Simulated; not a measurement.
Input and command of a calculation (plane waves; scalar-relativistic PAW potentials unless the input names others):

```yaml
crystal:
  lattice:
    - [3.3886846967, 0.0, 0.0]
    - [-1.6943423484, 2.9346870328, 0.0]
    - [0.0, 0.0, 14.6100153017]
  atoms:
    - { symbol: W, position: [0.3333333333, 0.6666666667, 0.0] }
    - { symbol: S, position: [0.6666666667, 0.3333333333, 0.907576148] }
    - { symbol: S, position: [0.6666666667, 0.3333333333, 0.092423852] }
basis:
  ecutwfc: 420
kpoints:
  mp_grid: { grid: [1, 1, 1] }
hamiltonian:
  xc: pbesol
scf:
  occupations: { method: gaussian, width: 0.05 }
  max_iter: 60
output:
  forces: true
  eigenvalues: true
  stress: true
```

```bash
dft run input.yaml --threads 1 --pin off --max-ram 2560MiB --backend cpu --events-out ev --progress --plain --runs-dir out
```

Abridged log:
```
Basis set: ecut = 420 eV, 2857 PW (Γ), exchange–correlation on 48×48×200 points (8 copies of the dense FFT grid, shifted against one another)
Bands: 17, of which v1, the nominal top of the filled ones, is band 13 counted from 1 (12 counted from 0)
Symmetry: 12 space group operations
k-points: 1
SCF iter   1: F=—  HF=-12022.951118 eV  |F-HF|=—  |Δ(HF+E_count)|=         —  Δρ=5.09e-2  dr2=6.62e0  ethr=1.77e-3  ⟨swp⟩=8.0  Hψ=113  notcnv=0
SCF iter   2: F=—  HF=-12024.468368 eV  |F-HF|=—  |Δ(HF+E_count)|=    1.52e0  Δρ=6.26e-2  dr2=1.63e1  ethr=1.77e-3  ⟨swp⟩=4.0  Hψ=57  notcnv=0  recentre
SCF iter   3: F=—  HF=-12021.813790 eV  |F-HF|=—  |Δ(HF+E_count)|=    2.65e0  Δρ=2.03e-2  dr2=7.24e-1  ethr=1.77e-3  ⟨swp⟩=5.0  Hψ=62  notcnv=0
SCF iter   4: F=—  HF=-12021.686929 eV  |F-HF|=—  |Δ(HF+E_count)|=   1.27e-1  Δρ=4.14e-3  dr2=2.48e-2  ethr=1.77e-3  ⟨swp⟩=2.0  Hψ=35  notcnv=0
SCF iter   5: F=—  HF=-12021.686789 eV  |F-HF|=—  |Δ(HF+E_count)|=   1.40e-4  Δρ=1.64e-3  dr2=2.23e-3  ethr=9.53e-5  ⟨swp⟩=3.0  Hψ=40  notcnv=0
SCF iter   6: F=—  HF=-12021.687630 eV  |F-HF|=—  |Δ(HF+E_count)|=   8.41e-4  Δρ=4.61e-4  dr2=3.80e-4  ethr=8.56e-6  ⟨swp⟩=2.0  Hψ=26  notcnv=0
SCF iter   7: F=—  HF=-12021.687598 eV  |F-HF|=—  |Δ(HF+E_count)|=   3.23e-5  Δρ=9.28e-5  dr2=1.35e-5  ethr=1.46e-6  ⟨swp⟩=2.0  Hψ=24  notcnv=0
SCF iter   8: F=—  HF=-12021.687566 eV  |F-HF|=—  |Δ(HF+E_count)|=   3.20e-5  Δρ=1.12e-5  dr2=9.16e-8  ethr=3.85e-10  ⟨swp⟩=8.0  Hψ=129  notcnv=0
SCF iter   9: F=-12021.687566 eV  HF=-12021.687566 eV  |F-HF|=1.27e-8  |Δ(HF+E_count)|=   7.63e-8  Δρ=3.89e-6  dr2=1.88e-8  ethr=3.52e-10  ⟨swp⟩=4.0  Hψ=83  notcnv=0
SCF 1 converged in 9 iterations: F = -12021.687566 eV  dr2 = 1.88e-8
SCF converged after 9 iterations
Free energy (F): -12021.687566 eV
Harris-Foulkes:  -12021.687566 eV  (|F-HF|=1.27e-8)
Internal energy: -12021.687566 eV  (E = F + TS)
E sigma→0 (E₀):  -12021.687566 eV
Fermi energy:    1.666697 eV
--- Forces (eV/Å), atoms counted from 1 ---
  atom   1  W      0.00000000     0.00000000     0.00000000
  atom   2  S      0.00000000     0.00000000    -1.23150435
  atom   3  S      0.00000000     0.00000000     1.23150435
--- Stress (GPa, compression-positive) ---
        1.512390       0.000000       0.000000
        0.000000       1.512390       0.000000
        0.000000       0.000000       3.667258
  P = ⅓ Tr σ = 2.2307 GPa (22.307 kbar)
```

Task: Find the fault.

Result: The fault is one k-point for a small cell (kpoints.mp_grid.grid: [12, 12, 2] → [1, 1, 1], the first being the value of the sound run). Setting it back cures it. The run converged all the same, with an energy at zero smearing 2.2 eV/atom above the reference's, pressure 2.23 GPa, largest force 1.232 eV/Å, gap on the mesh 0.86 eV, so convergence alone doesn't show that an input is right. A reference run from the same start on usual settings converged with pressure 0.51 GPa, largest force 2.834 eV/Å, no gap on the mesh.

It took 0.74 s on 1 thread of Arm Neoverse V2, on a shared host, peak memory 0.28 GiB.